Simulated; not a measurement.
Method: DFT PBE, scalar-relativistic, plane waves, PAW. All cells share a 420 eV cutoff and Γ-centred k meshes spaced at most about 0.3 Å⁻¹ (about 0.25 or finer for metals, 2π included). No spin polarisation.

These are static total energies at zero pressure.

Two forms of SnSeS were relaxed alike.

A.

```yaml
crystal:
  lattice:
    - [4.16296, 0.00000, 0.00000]
    - [0.00000, 4.16296, 0.00000]
    - [0.00000, 0.00000, 4.95322]
  atoms:
    - { symbol: Sn, position: [0.50000, 0.50000, 0.00000] }
    - { symbol: Se, position: [0.00000, 0.00000, 0.00000] }
    - { symbol: S, position: [0.00000, 0.00000, 0.50000] }
```

B.

```yaml
crystal:
  lattice:
    - [4.02472, 0.00000, 0.00000]
    - [0.00000, 4.02472, 0.00000]
    - [0.00000, 0.00000, 5.00238]
  atoms:
    - { symbol: Sn, position: [0.00000, 0.00000, 0.50000] }
    - { symbol: Se, position: [0.50000, 0.50000, 0.50000] }
    - { symbol: S, position: [0.00000, 0.00000, 0.00000] }
```

Problem. Which arrangement of the elements on these sites is preferred, and by what margin?

Solution. B is lower, by 66 meV/atom. The two share one framework of sites and differ in which element sits where. A has space group P4/mmm (No. 123), 28.6 Å³/atom and no gap on its mesh; B has space group P4/mmm (No. 123), 27.0 Å³/atom and no gap. Counting S or Se atoms around Sn (for each partner element, those within 1.25 times its shortest distance or 1.15 times the sum of covalent radii, where it is the nearest in units of that sum or under 1.3), A has Sn 4 and B has Sn 6. The denser one is the lower, and pressure would at first widen the difference. Even the lower one lies +0.14 eV/atom against the reference forms of the elements (uncorrected), so neither is stable at this level. In A, Sn is surrounded by 4 Se at 2.94 Å; Se is surrounded by 2 S at 2.48 Å and 4 Sn at 2.94 Å; S has 2 Se at 2.48 Å. In B, around Sn lie 2 S at 2.50 Å and 4 Se at 2.85 Å; around Se lie 4 Sn at 2.85 Å; S has 2 Sn at 2.50 Å. Both come from invented guesses. The lowest form computed isn't among them: it has space group P3m1 (No. 156), 28.6 Å³/atom, is reached from a Materials Project cell and lies 0.49 eV/atom below the best shown.

The zero gap of P4/mmm at 28.6 Å³/atom, P4/mmm at 27.0 Å³/atom may come from the functional, which often closes small gaps.
